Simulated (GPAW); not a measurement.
# BiSe: equation of state with PBE

Crystal: BiSe.

```xyz
2
Lattice="0.0000 2.9950 2.9950 2.9950 0.0000 2.9950 2.9950 2.9950 0.0000" Properties=species:S:1:pos:R:3 pbc="T T T"
Bi    0.0000    0.0000    0.0000
Se    2.9950    2.9950    2.9950
```

Measurements of this composition are mostly on another form, of space group No. 164.

- Program: GPAW 26.7.0
- Task: equation of state
- Functional: PBE
- Potentials or basis: GPAW PAW data sets (gpaw-data 1.2.1)
- Cutoff: 600 eV
- Basis: pw
- k mesh: 8 × 8 × 8
- Occupations: fermi-dirac, width 0.05 eV
- Spin: no spin polarisation
- Maxiter: 150
- Eos scales: [0.94, 0.96, 0.98, 1.0, 1.02, 1.04, 1.06]

The equilibrium volume is 29.26 Å³/atom (rough: see the caveat). The bulk modulus is 56 GPa (rough).

Energy against volume, from the lowest point:
```tsv
volume (Å³/atom)	energy (meV/atom)
25.253	120.56
25.791	86.03
26.328	58.05
26.865	36.00
27.403	19.31
27.940	7.46
28.477	0.00
```

Wall time 63 s on 1 thread of Intel(R) Xeon(R) 6975P-C (Granite Rapids) (shared host), peak memory 0.32 GiB.

Caveat: the minimum lies near or beyond the end of the volumes run.
